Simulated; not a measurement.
Crystal: EuO.

```
Eu O
1.0
     0.00000    2.57195    2.57195
     2.57195    0.00000    2.57195
     2.57195    2.57195    0.00000
Eu O
1 1
Direct
  0.00000 0.00000 0.00000
  0.50000 0.50000 0.50000
```

- Program: an electronic-structure code
- Task: relaxation of cell and atoms
- Functional: PBE
- Dispersion: D4
- Potentials or basis: built-in PAW
- Cutoff: 420 eV (not typed: the program's choice for these potentials)
- k mesh: 9 × 9 × 9
- Occupations: fermi-dirac, width 0.05 eV
- Spin: collinear spin, ferromagnetic start
- Starting moments: [7.0, 0.0] μB

At the start: volume 17.01 Å³/atom.

How do energy, volume and symmetry change on relaxing?

It ends after 8 steps and the volume is 15.79 Å³/atom (-7.2 %); space group Fm-3m (No. 225, to 0.05 Å); moment 6.94 μB per cell.

The path:
| step | energy change (eV) | largest force (eV/Å) | volume (Å³) |
| --- | --- | --- | --- |
| 1 | 0.0000 | 0.0000 | 34.03 |
| 2 | -0.0159 | 0.0000 | 29.61 |
| 3 | -0.0560 | 0.0000 | 31.88 |
| 4 | -0.0571 | 0.0000 | 31.68 |
| 5 | -0.0572 | 0.0000 | 31.66 |
| 6 | -0.0524 | 0.0000 | 31.66 |
| 7 | -0.0527 | 0.0000 | 31.58 |
| 8 | -0.0525 | 0.0000 | 31.58 |

Final structure:
```
Eu O
1.0
     0.00000    2.50885    2.50885
     2.50885    0.00000    2.50885
     2.50885    2.50885    0.00000
Eu O
1 1
Cartesian
  0.0000 0.0000 0.0000
  2.5088 2.5088 2.5088
```

Caveat: the plane-wave basis is chosen anew once the cell has moved, so the energies of steps on either side of that aren't comparable; the pressure holds a Pulay correction of +0.5 GPa for the finite cutoff; a cell with one magnetic atom can't hold antiferromagnetic order, which such compounds often take; without U or exact exchange the f levels are misplaced, which can close gaps and shift moments and volumes.

Timing: the PBE+D4 cell relaxation behind this (2 atoms in its input) took 19 s (wall time) on 2 threads of Arm Neoverse N1, with a peak memory of 0.33 GiB. Command: `dft run input.yaml --threads 2 --pin off --max-ram 5632MiB --backend cpu --events-out ev --progress --plain --runs-dir out`. The host was shared, and the program was a development build.
